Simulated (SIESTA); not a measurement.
Crystal: SbAs.

```
Sb As
1.0
     2.03271    1.17359    3.71659
    -2.03271    1.17359    3.71659
     0.00000   -2.34718    3.71659
Sb As
1 1
Cartesian
  0.0000 0.0000 8.5954
  0.0000 0.0000 2.5544
```

The cell is a database's computed one.

- Program: SIESTA 5.4.2
- Task: relaxation of cell and atoms
- Functional: PBE
- Potentials or basis: PseudoDojo 0.4 standard (PBE files)
- Basis: DZ (energy shift 0.01 Ry)
- Grid cutoff: 500 Ry
- Energy shift: 0.01 Ry
- k mesh: 8 × 8 × 8
- Occupations: fermi-dirac, width 0.05 eV
- Spin: no spin polarisation

At the start: pressure 1.5 GPa; volume 26.60 Å³/atom.

Question: Where does the relaxation end?

Answer: Over 13 steps the energy falls by 43.1 meV/atom and the volume is 25.82 Å³/atom (-2.9 %); space group R3m (No. 160, to 0.05 Å).

Step by step:
```
step  energy change (eV)  largest force (eV/Å)  pressure (GPa)  volume (Å³)
   1              0.0000                0.9147            1.50        53.20
   2             -0.0197                0.6954            0.65        53.48
   3             -0.0565                0.1382           -1.40        53.99
   4             -0.0611                0.0495           -1.50        53.79
   5             -0.0721                0.0785           -1.18        52.77
   6             -0.0769                0.1011           -0.34        51.70
   7             -0.0778                0.0787            0.00        51.46
   8             -0.0814                0.0190            0.33        51.34
   9             -0.0821                0.0079            0.39        51.37
  10             -0.0844                0.0580            0.45        51.47
  11             -0.0858                0.0667            0.26        51.60
  12             -0.0863                0.0230            0.05        51.65
  13             -0.0862                0.0016            0.00        51.64
```

Final structure:
```
Sb As
1.0
     2.06001    1.18935    3.51303
    -2.06001    1.18935    3.51303
     0.00000   -2.37870    3.51303
Sb As
1 1
Cartesian
  0.0000 0.0000 8.0352
  0.0000 0.0000 2.5041
```

Caveat: the basis has no polarisation orbitals; semicore shells carry a single zeta, which can move pressures by several GPa and volumes by a few percent; the basis of atomic orbitals isn't converged, which shifts pressures, moduli and gaps.

Cost: the PBE cell relaxation behind this (2 atoms in its input) took 64 s (wall time) on one thread of Arm Neoverse V2. The host was shared with other jobs.
